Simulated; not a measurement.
**ZrCl2: LAPW beside PAW**

Does the method matter for ZrCl2? The same cell, functional and mesh are run with LAPW, all electrons, PAW with frozen cores and all-electron PAW on datasets made for the crystal.

Program: an electronic-structure code. Level of theory: DFT PBE, scalar-relativistic. These are calculated values, not measurements.

## 1. Starting point

The structure is trigonal, space group R3m (No. 160). The conventional cell has a = 3.382 Å, b = 3.382 Å, c = 19.380 Å, α = 90.00°, β = 90.00°, γ = 120.00°. Around Zr (site symmetry 3m) lie 6 Cl at 2.58 to 2.59 Å. Cl (site symmetry 3m) has 3 Zr at 2.59 Å as nearest neighbours. Around Cl (site symmetry 3m) lie 3 Zr at 2.58 Å.

As a file:

```cif
data_structure
_symmetry_space_group_name_H-M 'P 1'
_symmetry_Int_Tables_number 1
_cell_length_a 6.7486
_cell_length_b 6.7486
_cell_length_c 6.7486
_cell_angle_alpha 29.022
_cell_angle_beta 29.022
_cell_angle_gamma 29.022
_cell_volume 63.99
loop_
_atom_site_label
_atom_site_type_symbol
_atom_site_fract_x
_atom_site_fract_y
_atom_site_fract_z
_atom_site_occupancy
Zr1 Zr 0.00000 0.00000 0.00000 1
Cl1 Cl 0.57900 0.57900 0.57900 1
Cl2 Cl 0.75400 0.75400 0.75400 1
```

The cell is a deposited one (Crystallography Open Database entry 1530902); the temperature and pressure of the measurement aren't taken into account, and nothing was relaxed.

Atoms are numbered in the order of the input: Zr1, Cl2, Cl3.

## 2. LAPW, all electrons

The input, input.yaml:

```yaml
crystal:
  lattice:
    - [1.6910004513, 0.9762995657, 6.46]
    - [-1.6910004513, 0.9762995657, 6.46]
    - [0.0, -1.9525991315, 6.46]
  atoms:
    - { symbol: Zr, position: [0.0, 0.0, 0.0] }
    - { symbol: Cl, position: [0.579, 0.579, 0.579] }
    - { symbol: Cl, position: [0.754, 0.754, 0.754] }
kpoints:
  mp_grid: { grid: [9, 9, 9] }
  band_path:
    path:
      - [0.0, 0.0, 0.0]
      - [0.5, 0.5, 0.5]
      - [0.8181064894, 0.1818935106, 0.5]
      - [0.5, -0.1818935106, 0.1818935106]
      - [0.5, 0.0, 0.0]
      - [0.0, 0.0, 0.0]
      - [0.3409467553, -0.3409467553, 0.0]
      - [0.6590532447, 0.0, 0.3409467553]
      - [0.5, 0.0, 0.5]
    npoints: 8
scf:
  occupations: { method: fermi_dirac, width: 0.01 }
hamiltonian:
  xc: pbe
  pseudopotentials: { kind: all_electron, lapw: { basis_error: 0.001 } }
output:
  forces: true
  stress: true
  eigenvalues: true
  populations: true
  dos: { projected: true, de: 0.2, e_range: [-14, 8] }
```

The program printed, shortened:

```text
Zr: projections on atomic orbitals take those of the free atom 1s2 2s2 2p6 3s2 3p6 3d10 4s2 4p6 4d2 5s2, of charge +0.00 (hamiltonian.pseudopotentials.projection_atoms)
Cl: projections on atomic orbitals take those of the free atom 1s2 2s2 2p6 3s2 3p5, of charge +0.00 (hamiltonian.pseudopotentials.projection_atoms)
LAPW: plane waves up to 7.686 Å⁻¹, error target 1.0e-3 eV per atom; small_component_spin mean_spin; Cl in spheres of 1.200 Å, 15 of its electrons in bands, Dirac shells []; Zr in spheres of 1.384 Å, 28 of its electrons in bands, Dirac shells []
[...]
Pseudopotentials: kind: all_electron
Pseudopotential: Zr, LAPW, valence charge 28, Koelling and Harmon's equation, gaussian nucleus
Pseudopotential: Cl, LAPW, valence charge 15, Koelling and Harmon's equation, gaussian nucleus
Functional definition: PBE
[...]
Crystal: 3 atoms, lattice volume = 63.990 Å³
Basis set: ecut = 225.0474014232414 eV, 465 PW (Γ), FFT grids on a1−a3, a2−a3, a3, exchange–correlation at level 2
Bands: 35, of which v1, the nominal top of the filled ones, is band 29 counted from 1 (28 counted from 0)
Symmetry: 6 space group operations
Space group: R3m (ITA 160), of the structure as read, at distance tolerance 4.0e-5 Å
k-points: 85 of 729 (time reversal used)
[...]
SCF iter   1: F=—  HF=-123048.555930 eV  |F-HF|=—  |Δ(HF+E_count)|=         —  Δρ=2.65e-2  dr2=1.53e0  ethr=2.64e-3  ⟨swp⟩=2.0  Hψ=19237  notcnv=0
[...]
the basis was enlarged: its passes take 573.9 KiB over the memory plan, 1 of 1 planned eigensolver slots
[...]
SCF iter   9: F=-123048.168947 eV  HF=-123048.168947 eV  |F-HF|=7.37e-8  |Δ(HF+E_count)|=   1.59e-6  Δρ=5.84e-6  dr2=4.27e-8  ethr=9.31e-10  ⟨swp⟩=3.0  Hψ=9453  notcnv=0
[...]
NSCF: frozen V_eff on 65 k-points
SCF converged after 9 iterations
Free energy (F): -123048.168947 eV
[...]
E sigma→0 (E₀):  -123048.168947 eV
Fermi energy:    11.118495 eV
[...]
--- Forces (eV/Å), atoms counted from 1 ---
  atom   1  Zr     0.00000000     0.00000000    -0.05550987
  atom   2  Cl     0.00000000     0.00000000    -0.10780465
  atom   3  Cl     0.00000000    -0.00000000     0.16332025
[...]
--- Stress (GPa, compression-positive) ---
        2.595034       0.000000       0.000000
        0.000000       2.595034      -0.000000
        0.000000      -0.000000       3.334552
  P = ⅓ Tr σ = 2.8415 GPa (28.415 kbar)
--- Band table (eV; the first three rows and the last of 85) ---
[...]
--- Löwdin populations: 3 sites ---
  site symbol       q [e]
     0     Zr     39.5968
     1     Cl     17.1256
     2     Cl     17.1217
  spilling = 0.002107 (of n_electrons = 74.000000)
```

Wall time 2.3 min (1 thread, shared host).

Result: pressure 2.84 GPa; gap 0.87 eV, indirect from S0 to Γ–S0; largest force 0.163 eV/Å.

Levels at the path's labelled points, in eV from the valence-band top:

```csv
point,band 26,band 27,band 28,band 29,band 30,band 31,band 32
Γ,-4.46,-4.38,-4.38,-0.71,1.25,1.25,2.03
T,-4.63,-4.32,-4.32,-0.26,1.20,1.20,2.07
H2,-5.99,-5.69,-5.19,-0.02,2.12,2.40,3.00
H0,-5.99,-5.69,-5.19,-0.02,2.12,2.40,3.00
L,-5.41,-4.97,-4.53,-1.09,2.50,2.99,3.04
Γ,-4.46,-4.38,-4.38,-0.71,1.25,1.25,2.03
S0,-6.00,-5.64,-5.22,0.00,2.13,2.38,2.97
S2,-6.00,-5.64,-5.22,0.00,2.13,2.38,2.97
F,-5.31,-5.28,-4.70,-1.09,2.25,3.08,3.26
```

States per cell in windows of 1 eV (zero at the valence-band top; grid of 0.20 eV, so sharp peaks spill over the borders):

```csv
from,to,total,Cl 3p,Zr 4d
-8,-7,0.68,0.53,0.08
-7,-6,3.91,3.18,0.49
-6,-5,3.91,3.37,0.42
-5,-4,3.50,3.20,0.24
-4,-3,0.00,0.00,0.00
-3,-2,0.00,0.00,0.00
-2,-1,0.03,0.00,0.03
-1,0,1.96,0.19,1.63
0,1,0.01,0.00,0.01
1,2,1.49,0.25,1.14
2,3,4.32,0.60,3.29
3,4,2.39,0.28,1.81
4,5,0.42,0.05,0.04
```

## 3. PAW with frozen cores

input.yaml: that of step 2 with these lines changed.

```diff
@@ -27,3 +27,3 @@
   xc: pbe
-  pseudopotentials: { kind: all_electron, lapw: { basis_error: 0.001 } }
+  pseudopotentials: { kind: paw }
 output:
@@ -32,3 +32,5 @@
   eigenvalues: true
+  efg: { contact_densities: true }
   populations: true
+  bader: true
   dos: { projected: true, de: 0.2, e_range: [-14, 8] }
```

The program printed:

```text
basis.fft_grid_basis auto: the FFT boxes are laid along the combinations [[1, 0, -1], [0, 1, -1], [0, 0, 1]] of the cell's own vectors, 3.382, 3.382 and 6.749 Å long. The dense box has 24×24×48 points. Along the cell's own vectors, as sized, it would have 48×48×48, 4.00 times as many. Of the 6 symmetry operations that the crystal satisfies within crystal.symmetry.tolerance (time reversal apart; of a slab, those that keep its plane) the dense box along the cell's own vectors carries 6, and the one as laid loses 4 of those. basis.fft_grid_basis: typed keeps the cell's own vectors: state it where this run's energies or levels are differenced outside the engine with another run's, or held beside a run that keeps those vectors.
Zr: output.efg is read without spin–orbit coupling, which moves field gradients at and beside such atoms by some per cent and up to a factor of two; PAW files take it under magnetization.noncollinear and magnetization.spin_orbit
Engine: dft
Pseudopotentials: kind: paw
Pseudopotential: Zr, paw, valence charge 12, recommended cutoff 420 eV (normal)
Pseudopotential: Cl, paw, valence charge 7, recommended cutoff 420 eV (normal)
[... 1 set-up line as earlier in the session ...]
  parameter kappa = 0.804
  parameter beta = 0.06672455060314922
  exchange = pbe_x(kappa = kappa, mu = beta*pi^2/3)
  correlation = pbe_c(beta = beta)
Crystal: 3 atoms, lattice volume = 63.990 Å³
Basis set: ecut = 420 eV, 1245 PW (Γ), FFT grids on a1−a3, a2−a3, a3, exchange–correlation on 48×48×96 points (8 copies of the dense FFT grid, shifted against one another)
Bands: 17, of which v1, the nominal top of the filled ones, is band 13 counted from 1 (12 counted from 0)
[... 2 set-up lines as earlier in the session ...]
k-points: 85 of 729 (time reversal used)
Non-local potential: Zr, projectors of the file, l = 0: 3, l = 1: 2, l = 2: 2, l = 3: 2
Non-local potential: Cl, projectors of the file, l = 0: 2, l = 1: 2, l = 2: 2
PAW form: soft (Blöchl's): semilocal exchange-correlation on the pseudo side does not see the compensation charge
PAW one-centre angular grid: Zr, 590 points (default); XC on 64 Gauss nodes
PAW one-centre angular grid: Cl, 110 points (default); XC on 64 Gauss nodes
Initial density: superposition of atomic densities (neutral atoms: chi_scale 0, normalization atom), corrected by the library's trained network
Initial wavefunctions: pseudopotential atomic-orbital guess
Functional: x = pbe(κ = 0.804, μ = 0.2195149727645171), c = pbe(β = 0.06672455060314922)
SCF iter   1: F=—  HF=-6347.823677 eV  |F-HF|=—  |Δ(HF+E_count)|=         —  Δρ=4.12e-3  dr2=2.07e-2  ethr=1.77e-3  ⟨swp⟩=6.2  Hψ=7776  notcnv=0
preconditioner: auto → none  [insulator: Δε(μ)=0.899 eV  Ē_g=10.121 eV  σ=0.010 eV  W_gap=1.00  n_scr=16 (ndim 8)  ℏωp=19.7 eV  f_vac=0.041  D(μ)=0.00/eV (n_scr^D=0)  ε∞_Penn≈4.8]
SCF iter   2: F=—  HF=-6347.826073 eV  |F-HF|=—  |Δ(HF+E_count)|=   2.40e-3  Δρ=3.19e-3  dr2=2.16e-2  ethr=7.96e-5  ⟨swp⟩=3.4  Hψ=3259  notcnv=0
SCF iter   3: F=—  HF=-6347.821808 eV  |F-HF|=—  |Δ(HF+E_count)|=   4.26e-3  Δρ=1.19e-3  dr2=3.25e-4  ethr=7.96e-5  ⟨swp⟩=2.0  Hψ=2362  notcnv=0
SCF iter   4: F=—  HF=-6347.822486 eV  |F-HF|=—  |Δ(HF+E_count)|=   6.77e-4  Δρ=2.02e-4  dr2=2.76e-5  ethr=1.25e-6  ⟨swp⟩=2.0  Hψ=2712  notcnv=0
SCF iter   5: F=—  HF=-6347.822486 eV  |F-HF|=—  |Δ(HF+E_count)|=   5.30e-7  Δρ=4.53e-5  dr2=1.38e-6  ethr=1.06e-7  ⟨swp⟩=2.7  Hψ=2484  notcnv=0
SCF iter   6: F=—  HF=-6347.822487 eV  |F-HF|=—  |Δ(HF+E_count)|=   6.08e-7  Δρ=1.80e-5  dr2=3.51e-7  ethr=5.32e-9  ⟨swp⟩=2.1  Hψ=2158  notcnv=0
SCF iter   7: F=-6347.822487 eV  HF=-6347.822487 eV  |F-HF|=2.36e-8  |Δ(HF+E_count)|=   1.23e-8  Δρ=5.95e-6  dr2=1.23e-8  ethr=3.85e-10  ⟨swp⟩=5.1  Hψ=5579  notcnv=0
SCF 1 converged in 7 iterations: F = -6347.822487 eV  dr2 = 1.23e-8
NSCF: frozen V_eff on 65 k-points
SCF converged after 7 iterations
Free energy (F): -6347.822487 eV
Harris-Foulkes:  -6347.822487 eV  (|F-HF|=2.36e-8)
Internal energy: -6347.822487 eV  (E = F + TS)
E sigma→0 (E₀):  -6347.822487 eV
Fermi energy:    10.031402 eV
--- Per-component energies (eV) ---
  E_band       = -154.347659
  E_kinetic    = 659.270324
  E_local      = -1469.120818  (includes V_loc(G=0)·N_el)
  E_nonlocal   = 136.527976
  E_hartree    = 515.121261
  E_xc         = -377.587829
  E_vxc        = -437.384042  (∫ρ·V_xc dr)
  E_paw        = -4272.527795  (= ΣΔE_a)
  E_vpaw       = -73.884027  (= ΣTr[D̂ρ^β])
  E_aug_tail   = 0.000205  (compensation charges beyond the density's cutoff)
  E_ewald      = -1539.505811
  E_smearing   = -0.000000  (= −TS)
  E_closure    = 0.000000  (closes the sum)
  Σ components = -6347.822487   (vs F -6347.822487, Δ=0.00e0)
--- Forces (eV/Å), atoms counted from 1 ---
  atom   1  Zr     0.00000000     0.00000000    -0.05552680
  atom   2  Cl    -0.00000000     0.00000000    -0.10422049
  atom   3  Cl     0.00000000    -0.00000000     0.15967675
  max |Σ_I F_I| component: 7.05e-5 eV/Å
--- Stress (GPa, compression-positive) ---
        2.571918       0.000000       0.000000
        0.000000       2.571918      -0.000000
        0.000000      -0.000000       3.302992
  P = ⅓ Tr σ = 2.8156 GPa (28.156 kbar)
--- PAW observables at the nuclei: V_zz in 10²¹ V/m², potentials from the cell's mean, atoms counted from 1 ---
  atom   1  Zr V_zz =    +2.993018   η = 0.0000   by run symmetry: allowed
            electrostatic potential = -5922.286398 V   contact ρ = 490505.507961 e/Å³
  atom   2  Cl V_zz =    +0.383695   η = 0.0000   by run symmetry: allowed
            electrostatic potential = -1777.177309 V   contact ρ = 24095.487708 e/Å³
  atom   3  Cl V_zz =    +0.206744   η = 0.0000   by run symmetry: allowed
            electrostatic potential = -1777.165466 V   contact ρ = 24095.442744 e/Å³
--- Band table (eV; the first three rows and the last of 85) ---
  k-point 0: bands = ["-39.9398", "-18.2462", "-17.7367", "-17.7367", "-8.3864", "-7.5450", "1.9457", "5.0128", "5.0128", "5.1262", "5.2093", "5.2093", "8.8787", "10.8423", "10.8423", "11.6223", "11.6223"]
  k-point 1: bands = ["-39.9336", "-18.2283", "-17.8045", "-17.7506", "-8.2830", "-7.5342", "2.1035", "4.5734", "4.7644", "5.0216", "5.0724", "5.1782", "8.9325", "10.6363", "10.9877", "11.6401", "11.8048"]
  k-point 2: bands = ["-39.9179", "-18.1825", "-17.9717", "-17.7856", "-8.0160", "-7.5055", "2.4696", "3.6877", "4.0648", "4.7278", "4.9723", "5.0625", "8.8149", "10.6854", "11.4609", "11.8102", "12.1849"]
  k-point 84: bands = ["-39.9336", "-18.2289", "-17.8045", "-17.7506", "-8.1108", "-7.7369", "2.9011", "3.7390", "4.5326", "4.9666", "5.0679", "5.1340", "9.1731", "10.8167", "10.9289", "11.5504", "11.8465"]
--- Löwdin populations: 3 sites ---
  site symbol       q [e]
     0     Zr     11.5719
     1     Cl      7.1348
     2     Cl      7.1309
  spilling = 0.006248 (of n_electrons = 26.000000)
--- Bader charges: 3 sites ---
  site symbol  charge [e]  shift [e]
     0     Zr      1.3874     0.0010
     1     Cl     -0.6931     0.0005
     2     Cl     -0.6943     0.0005
  estimated error of the sums over rays = 3.0e-4 e
```

Wall time 51 s (1 thread, shared host).

In short: pressure 2.82 GPa; gap 0.87 eV, indirect from S0 to Γ–S0; largest force 0.160 eV/Å; Vzz Zr1 2.99 (η = 0.00), Cl2 0.38 (η = 0.00), Cl3 0.21 (η = 0.00) (10²¹ V/m²).

```csv
atom,Bader charge (e),basin volume (Å³)
Zr1,+1.39,15.46
Cl2,-0.69,24.29
Cl3,-0.69,24.24
```

## 4. All-electron PAW on datasets made for the crystal

input.yaml: that of step 3 with these lines changed.

```diff
@@ -27,3 +27,3 @@
   xc: pbe
-  pseudopotentials: { kind: paw }
+  pseudopotentials: { kind: all_electron, datasets: crystal }
 output:
@@ -33,4 +33 @@
   efg: { contact_densities: true }
-  populations: true
-  bader: true
-  dos: { projected: true, de: 0.2, e_range: [-14, 8] }
```

The program printed, shortened:

```text
[...]
band count auto-derived: 19 (N_el = 26.0; filled up to band 13; 17 by the electrons, moments and atoms)
Zr: output.efg is read without spin–orbit coupling, which moves field gradients at and beside such atoms by some per cent and up to a factor of two; PAW files take it under magnetization.noncollinear and magnetization.spin_orbit
[...]
[... 1 set-up line as earlier in the session ...]
Pseudopotential: Zr, paw, valence charge 12, recommended cutoff 260 eV (normal), Koelling and Harmon's equation, gaussian nucleus
Pseudopotential: Cl, paw, valence charge 7, recommended cutoff 260 eV (normal), Koelling and Harmon's equation, gaussian nucleus
[... 1 set-up line as earlier in the session ...]
[...]
Crystal: 3 atoms, lattice volume = 63.990 Å³
Basis set: ecut = 260 eV, 611 PW (Γ), FFT grids on a1−a3, a2−a3, a3, exchange–correlation on 36×36×72 points (8 copies of the dense FFT grid, shifted against one another)
[...]
--- Stress (GPa, compression-positive) ---
        2.596675       0.000000      -0.000000
        0.000000       2.596675      -0.000000
        0.000000      -0.000000       3.335579
  P = ⅓ Tr σ = 2.8430 GPa (28.430 kbar)
--- PAW observables at the nuclei: V_zz in 10²¹ V/m², potentials from the cell's mean, atoms counted from 1 ---
  atom   1  Zr V_zz =    +3.020279   η = 0.0000   by run symmetry: allowed
            electrostatic potential = -5922.288787 V   contact ρ = 490572.341188 e/Å³
  atom   2  Cl V_zz =    +0.375594   η = 0.0000   by run symmetry: allowed
            electrostatic potential = -1777.100562 V   contact ρ = 24120.321631 e/Å³
  atom   3  Cl V_zz =    +0.200114   η = 0.0000   by run symmetry: allowed
            electrostatic potential = -1777.088027 V   contact ρ = 24120.276668 e/Å³
--- Band table (eV; the first three rows and the last of 85) ---
  k-point 0: bands = ["-38.8526", "-17.1592", "-16.6502", "-16.6502", "-7.2998", "-6.4590", "3.0314", "6.0996", "6.0996", "6.2113", "6.2959", "6.2959", "9.9660", "11.9291", "11.9291", "12.7101", "12.7101"]
[...]
```

It took 71 s on 1 thread, shared host.

This run gives: pressure 2.84 GPa; gap 0.87 eV, indirect from S0 to Γ–S0; largest force 0.164 eV/Å; Vzz Zr1 3.02 (η = 0.00), Cl2 0.38 (η = 0.00), Cl3 0.20 (η = 0.00) (10²¹ V/m²).

```csv
atom,contact density (e/Å³)
Zr1,490572.3
Cl2,24120.32
Cl3,24120.28
```

## 5. The methods compared

Highest filled and lowest empty level at the labelled points (eV from each run's valence-band top):

```csv
point,LAPW top,LAPW bottom,PAW top,PAW bottom,crystal datasets top,crystal datasets bottom
Γ,-0.71,1.25,-0.71,1.25,-0.71,1.25
T,-0.26,1.20,-0.26,1.20,-0.26,1.20
H2,-0.02,2.12,-0.02,2.12,-0.02,2.12
H0,-0.02,2.12,-0.02,2.12,-0.02,2.12
L,-1.09,2.50,-1.09,2.50,-1.09,2.50
Γ,-0.71,1.25,-0.71,1.25,-0.71,1.25
S0,0.00,2.13,0.00,2.13,0.00,2.13
S2,0.00,2.13,0.00,2.13,0.00,2.13
F,-1.09,2.25,-1.09,2.25,-1.09,2.25
```

| method | pressure (GPa) | gap (eV) | largest force (eV/Å) | Vzz Zr1 (10²¹ V/m²) | Vzz Cl2 (10²¹ V/m²) | Vzz Cl3 (10²¹ V/m²) | SCF cycles, all passes |
| --- | --- | --- | --- | --- | --- | --- | --- |
| LAPW | 2.84 | 0.87 | 0.163 | – | – | – | 9 |
| PAW | 2.82 | 0.87 | 0.160 | 2.99 | 0.38 | 0.21 | 7 |
| crystal datasets | 2.84 | 0.87 | 0.164 | 3.02 | 0.38 | 0.20 | 10 |

## 6. What came out

```
           quantity                                               value
           pressure      LAPW 2.84, PAW 2.82, crystal datasets 2.84 GPa
         gap (LAPW)                   0.87 eV, indirect from S0 to Γ–S0
      largest force  LAPW 0.163, PAW 0.160, crystal datasets 0.164 eV/Å
Bader charges (PAW)                   Zr1 +1.39, Cl2 -0.69, Cl3 -0.69 e
```

In words: The pressure of 2.8 GPa pushes the cell to expand, with the atoms held in place. A gap opens: 0.87 eV, indirect from S0 to Γ–S0. It is the Kohn-Sham gap of a semilocal functional, which mostly lies below the gap found in experiment. Zr 4d states make 86 % of the projected weight in the top eV of the valence band. The projection holds only the free atom's occupied shells (Zr 5s, Zr 4d, Cl 3s, Cl 3p in this range). The field gradient at Zr1, the largest by crystal datasets, is 2.99 by PAW and 3.02 by crystal datasets (10²¹ V/m²), within 5 %. No spin–orbit coupling: at heavy atoms the gradients can be off by tens of per cent for that reason. PAW lies -0.03 GPa from LAPW in pressure and less than 0.01 eV in the gap. The forces differ by at most 4 meV/Å in a component, on a largest force of 0.163 eV/Å. LAPW took about 2.6 times as long as PAW (2.3 min against 51 s, on a shared host and with the outputs that each input asks for).
